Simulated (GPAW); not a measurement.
Runs of GPAW 26.7.0 on TaS2. It takes space group P-3m1 (No. 164, trigonal). The conventional cell has a = 3.350 Å, b = 3.350 Å, c = 5.860 Å, α = 90.00°, β = 90.00°, γ = 120.00°. Around Ta (site symmetry -3m) lie 6 S at 2.43 Å. Around S (site symmetry 3m) lie 3 Ta at 2.43 Å. 

```csv
task,level,potentials or basis,spin,cell,k mesh,cutoff (eV),maxiter,data set,band path,band points,spin axis theta (degrees),mesh quality,gap on the mesh (eV),pressure (GPa),V0 of scaled cells (Å³/atom),relaxed volume (Å³/atom),B0 (GPa),largest force (eV/Å)
single point,YS-PBE0,"GPAW PAW data sets (gpaw-data 1.2.1), pw",off,as given,4 × 4 × 2,450,60,-,-,-,-,coarse,none,-,-,-,-,0.17
equation of state,LDA,"the program's PAW data sets (release 1.2.1) made for this functional, newer versions, pw",off,as given,7 × 7 × 4,600,150,S v3,-,-,-,not flagged,-,-,19.16,-,139,-
band structure,PBEint,"PAW data sets generated in the run's folder for this functional, pw","SOC, no magnetisation",as given,7 × 7 × 4,600,150,-,"GMKGALHA,LM,KH",100,90,not flagged,-,6.0,-,-,-,(b)
relaxation of cell and atoms,revPBE+D3,"the program's PAW data sets (release 1.2.1) made for this functional, pw",off,relaxed,7 × 7 × 4,600,150,-,-,-,-,not flagged,none,0.0,-,19.10,-,0.01
single point,TB-mBJ,"GPAW PAW data sets for LDA (gpaw-data 1.2.1), pw",off,as given,7 × 7 × 4,600,150,-,-,-,-,not flagged,none,-,-,-,-,-
equation of state,vdW-DF-cx,"GPAW PAW data sets (gpaw-data 1.2.1), pw",off,as given,7 × 7 × 4,600,150,-,-,-,-,not flagged,-,-,19.94,-,(c),-
relaxation of cell and atoms,revPBE,"the program's PAW data sets (release 1.2.1) made for this functional, pw",off,relaxed,7 × 7 × 4,600,150,-,-,-,-,not flagged,none,0.1,-,(a),-,0.01
```

Alike in all rows: smearing fermi-dirac 0.05 eV.

Question: Estimate the missing entries.

Answer: (a) 26.48; (b) 1.08; (c) 129.

Caveats: some runs use coarse meshes; the PAW data sets were made with another functional, which shifts forces and pressure a little (some runs); the cell was scaled at fixed shape and fractional positions, which overstates the stiffness of a crystal with free parameters, most of all of layers and chains (some runs); the real-space grid changes only in steps as the cell moves (some runs); exact exchange converges slowly with the k mesh, and this mesh is small (some runs); spin-orbit coupling was added after a scalar SCF, so levels and gaps hold it while energy, forces, pressure and moments don't (some runs); this program's spin-orbit splittings come out too wide for heavy elements (some runs); a model potential gives levels but no total energy (some runs).

A k mesh can miss the band edges, and rows without SOC leave out spin-orbit coupling on Ta.

A gap of «none» marks a metal or a gap under the smearing width.

Runs at the PBE level aren't shown here.

Wall times with 3 atoms in the input: PBEint band structure, 91 s; TB-mBJ single point, 2 min; LDA equation of state, 2.1 min; vdW-DF-cx equation of state, 2.8 min; revPBE cell relaxation, 7.8 min; revPBE+D3 cell relaxation, 8.3 min; YS-PBE0 single point, 50 min. They ran on one thread of Arm Neoverse V1 or Intel Xeon Platinum 8488C (Sapphire Rapids). This isn't a like-for-like benchmark. The hosts were shared with other jobs.
